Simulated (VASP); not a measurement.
The system is PbAu2.

```
Pb Au
1.0
     0.00000    3.96350    3.96350
     3.96350    0.00000    3.96350
     3.96350    3.96350    0.00000
Pb Au
2 4
Direct
  0.75000 0.75000 0.75000
  0.50000 0.50000 0.50000
  0.12500 0.62500 0.12500
  0.12500 0.12500 0.62500
  0.62500 0.12500 0.12500
  0.12500 0.12500 0.12500
```

| Item | Value |
| --- | --- |
| Program | VASP 6.6.1 |
| Task | relaxation of cell and atoms |
| Functional | SCAN |
| Potentials or basis | VASP PAW PBE potentials, release 64 (Pb_d, Au) |
| Cutoff | 600 eV |
| k mesh | 5 × 5 × 5 |
| Occupations | fermi-dirac, width 0.05 eV |
| Spin | no spin polarisation |

At the start: pressure 2.0 GPa; volume 20.75 Å³/atom.

Question: Where does the relaxation end?

Answer: Over 3 steps the energy falls by 2.4 meV/atom and the volume is 21.15 Å³/atom (+1.9 %); space group Fd-3m (No. 227, to 0.05 Å).

The path:
```tsv
step	energy change (eV)	largest force (eV/Å)	pressure (GPa)	volume (Å³)
1	0.0000	0.0000	1.99	124.53
2	-0.0008	0.0000	-1.84	129.24
3	-0.0144	0.0000	-0.05	126.89
```

Final structure:
```
CELL_PARAMETERS angstrom
0.00000 3.98844 3.98844
3.98844 0.00000 3.98844
3.98844 3.98844 0.00000
ATOMIC_POSITIONS crystal
Pb 0.75000 0.75000 0.75000
Pb 0.50000 0.50000 0.50000
Au 0.12500 0.62500 0.12500
Au 0.12500 0.12500 0.62500
Au 0.62500 0.12500 0.12500
Au 0.12500 0.12500 0.12500
```

Caveat: the PAW data sets were made with another functional, which shifts forces and pressure a little.

Timing: the SCAN cell relaxation behind this (6 atoms in its input) took 13 min on one MPI rank of Intel Xeon 6975P-C (Granite Rapids). Launch command: `mpirun -np 1 vasp_std > vasp.out`. The host was shared with other jobs, which can slow a run.
